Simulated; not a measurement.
**Two states of NiPtF₆**

```
Ni F Pt
1.0
     0.00000    2.87294    9.20523
    -2.48804   -1.43647    9.20523
     2.48804   -1.43647    9.20523
Ni F Pt
2 12 2
Direct
  0.25000 0.25000 0.25000
  0.75000 0.75000 0.75000
  0.49350 0.13350 0.74850
  0.99350 0.63350 0.24850
  0.24850 0.99350 0.63350
  0.74850 0.49350 0.13350
  0.13350 0.74850 0.49350
  0.63350 0.24850 0.99350
  0.00650 0.36650 0.75150
  0.50650 0.86650 0.25150
  0.25150 0.50650 0.86650
  0.75150 0.00650 0.36650
  0.36650 0.75150 0.00650
  0.86650 0.25150 0.50650
  0.00000 0.00000 0.00000
  0.50000 0.50000 0.50000
```

Single point with PBE. Cutoff 420 eV, PAW datasets, 4×4×4 Γ-centred k mesh, methfessel-paxton filling (width 0.0622 eV).

State A: Ni1 up, Ni2 up (collinear spin). State B: Ni1 down, Ni2 up (collinear spin).

Task: Which state is lower, and how do they differ?

Result: State A is lower by 1.3 meV an atom at zero smearing.

```
state  free energy (meV/atom)  largest moment in a small sphere (μB)  net moment (μB/cell)  gap on mesh (eV)  pressure (GPa)  largest force (eV/Å)
    A                     0.0                                   1.60                  4.00              1.09             9.9                  1.07
    B                     1.3                                   1.59                  0.00              1.34            10.0                  1.06
```

Origin: a database entry at a rescaled volume. Caveats: no spin-orbit coupling, which can shift this gap by tenths of an eV; gaps of Fe, Co and Ni magnets come out low on these datasets.

Timing: of two timed runs behind this (inputs of 16 atoms), the shorter needed 88 s of wall time and the longer 90 s, on 2 threads (processor not recorded). The program was a development build.
